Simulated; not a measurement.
Calculated quadrupolar parameters for SnS2 under strain

The cell is a COD entry, relaxed with PBE at fixed cell and then changed (z compressed by 3 %, ions relaxed).

```
Sn S
1.0
     3.60500    0.00000    0.00000
    -1.80250    3.12202    0.00000
     0.00000    0.00000    5.29620
Sn S
1 2
Direct
  0.00000 0.00000 0.00000
  0.66667 0.33333 0.72250
  0.33333 0.66667 0.27750
```

Sites (sets of like atoms) are named by element and the number of their first atom in this list.

Computed with an electronic-structure code: DFT, PBE, plane waves and PAW, scalar-relativistic, 420 eV cutoff, Γ-centred 14×14×8 k-points, Fermi–Dirac smearing 0.02 eV.

C_Q = eQV_zz/h, which is 24.18 MHz for Q = 1 b and V_zz = 10²¹ V/m²; η = (V_xx − V_yy)/V_zz. ν_Q = 3|C_Q|/[2I(2I − 1)].

³³S: I = 3/2, Q = -69.40 mb. Q values from Pyykkö, Mol. Phys. 116, 1328 (2018).

```
site  atoms (order as listed)     first shell  C_Q (MHz)     η  ν_Q (MHz)
   S                     2, 3  3 Sn at 2.55 Å       6.09  0.00       3.05
```

An axis of threefold or higher order runs through S, so V_zz lies along it and η is zero.

Sn has no stable isotope with a ground-state quadrupole moment in the table, so these sites are left out.

Without spin–orbit coupling (the program notes it for Sn) the gradients can shift by some per cent, and by up to a factor of two, as the program warns. At this changed cell the PBE pressure is 9 GPa.

The relaxation (3 steps) took 18 s of wall time (18 s of CPU time) and 0.56 GiB at its peak, on 1 thread of Intel Xeon 6975P-C (Granite Rapids) (x86_64; 16 cores open to the job, memory cap 3.0 GiB, no GPU), a shared host with a load of 0.6 a core.
